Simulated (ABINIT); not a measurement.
Crystal: Sn2Ir.

```
Ir Sn
1.0
     0.00000    3.16900    3.16900
     3.16900    0.00000    3.16900
     3.16900    3.16900    0.00000
Ir Sn
1 2
Cartesian
  0.0000 0.0000 0.0000
  4.7535 4.7535 4.7535
  1.5845 1.5845 1.5845
```

Base run:

| Property | Result |
| --- | --- |
| Program | ABINIT 10.8.3 (patched build) |
| Functional | r2SCAN |
| Potentials or basis | JTH PAW PBE v2.0 |
| Cutoff | 707 eV |
| k mesh | 7 × 7 × 7 |
| Occupations | fermi-dirac, width 0.05 eV |
| Spin | no spin polarisation |

Its results: band gap on the k mesh none (metal or under the smearing width); pressure 1.4 GPa.

Task: The run is repeated on the same cell with these changes: functional from r2SCAN to AM05. What comes out?

Result: Band gap on the k mesh none (metal or under the smearing width); pressure -0.7 GPa.

Caveats: the PAW data sets were made with another functional, which shifts forces and pressure a little; spin-orbit coupling is left out, which moves the levels of the heavy elements.

Wall times with 3 atoms in the input: AM05 band structure, 4.3 min; r2SCAN band structure, 12 min. They ran on one thread of Arm Neoverse V2. Launch command: `abinit run.abi > log 2>&1`. This isn't a like-for-like benchmark. The hosts were shared with other jobs.
